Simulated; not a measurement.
## An input for ZnS with Cd replacing Zn

```yaml
crystal:
  lattice:
    - [5.73405, 3.310555311, 0.0]
    - [-5.73405, 3.310555311, 0.0]
    - [0.0, 0.0, 12.52]
  atoms:
    - { symbol: Cd, position: [0.0, 0.0, 0.0] }
    - { symbol: Zn, position: [0.3333333333, 0.6666666667, 0.0] }
    - { symbol: Zn, position: [0.6666666667, 0.3333333333, 0.0] }
    - { symbol: Zn, position: [0.0, 0.0, 0.5] }
    - { symbol: Zn, position: [0.3333333333, 0.6666666667, 0.5] }
    - { symbol: Zn, position: [0.6666666667, 0.3333333333, 0.5] }
    - { symbol: Zn, position: [0.3333333333, 0.3333333334, 0.25] }
    - { symbol: Zn, position: [0.6666666667, 0.0, 0.25] }
    - { symbol: Zn, position: [0.0, 0.6666666667, 0.25] }
    - { symbol: Zn, position: [0.3333333333, 1.0, 0.75] }
    - { symbol: Zn, position: [0.6666666667, 0.6666666666, 0.75] }
    - { symbol: Zn, position: [0.0, 0.3333333333, 0.75] }
    - { symbol: S, position: [0.0, 0.0, 0.1875] }
    - { symbol: S, position: [0.3333333333, 0.6666666667, 0.1875] }
    - { symbol: S, position: [0.6666666667, 0.3333333333, 0.1875] }
    - { symbol: S, position: [0.0, 0.0, 0.6875] }
    - { symbol: S, position: [0.3333333333, 0.6666666667, 0.6875] }
    - { symbol: S, position: [0.6666666667, 0.3333333333, 0.6875] }
    - { symbol: S, position: [0.3333333333, 0.3333333334, 0.4375] }
    - { symbol: S, position: [0.6666666667, 0.0, 0.4375] }
    - { symbol: S, position: [0.0, 0.6666666667, 0.4375] }
    - { symbol: S, position: [0.3333333333, 1.0, 0.9375] }
    - { symbol: S, position: [0.6666666667, 0.6666666666, 0.9375] }
    - { symbol: S, position: [0.0, 0.3333333333, 0.9375] }
kpoints:
  mp_grid: { grid: [3, 3, 2] }
scf:
  occupations: { method: fermi_dirac, width: 0.005 }
hamiltonian:
  xc: pbe
  pseudopotentials: { kind: nc, accuracy: standard }
output:
  forces: true
  stress: true
  populations: true
  efg:
    quadrupole_moments_barn: { Zn: 0.122, S: -0.0694 }
    contact_densities: true
```

```sh
dft run input.yaml --threads 1 --pin off --max-ram 3072MiB --backend cpu --events-out ev --progress --plain --runs-dir out
```

Q: Does this calculation finish, and if not, why?

A: The input was rejected before any iteration. The program says:

```
Error: output.efg without hamiltonian.pseudopotentials.kind: paw|paw_fr|all_electron or hamiltonian.pseudopotentials.kind: all_electron — the all-electron EFG reconstruction needs the PAW one-centre densities; drop the efg request, or set kind: paw (paw_fr under spin-orbit coupling) (under a functional that reads the kinetic-energy density, kind: paw is refused in some combinations and carries risks of its own in the rest: see hamiltonian.xc for the refusals and hamiltonian.pseudopotentials.kind for the risks, both in the input reference; kind: paw is refused beside gw.static_remainder)
```

Against a sound input the change was `hamiltonian.pseudopotentials`: {kind: paw} → {kind: nc, accuracy: standard}; `scf.occupations.width`: 0.01 → 0.005. The message points to `hamiltonian.pseudopotentials`.

With the sound settings the run converges and gives V_zz (10²¹ V/m²) Cd 0.47 (η 0.00), Zn2 0.27 (η 0.00), Zn4 0.25 (η 0.00), Zn5 0.18 (η 0.00), Zn7 0.068 (η 0.46), Zn10 0.037 (η 0.44), among others; a site carries the number of its first atom in the input. The defect repeats with the cell of 24 atoms, so it feels its images: sites between two images don't show the values beside a lone defect, and zeros or small values of η there can come from the images' arrangement. S and Zn carry a gradient in the pure host already, so the values there aren't the defect's effect alone. Without spin–orbit coupling (the program notes it for Cd) the gradients can shift by some per cent, and by up to a factor of two, as the program warns. The neighbours have not yet relaxed around the defect (largest force 1.9 eV/Å), so a real crystal will differ.
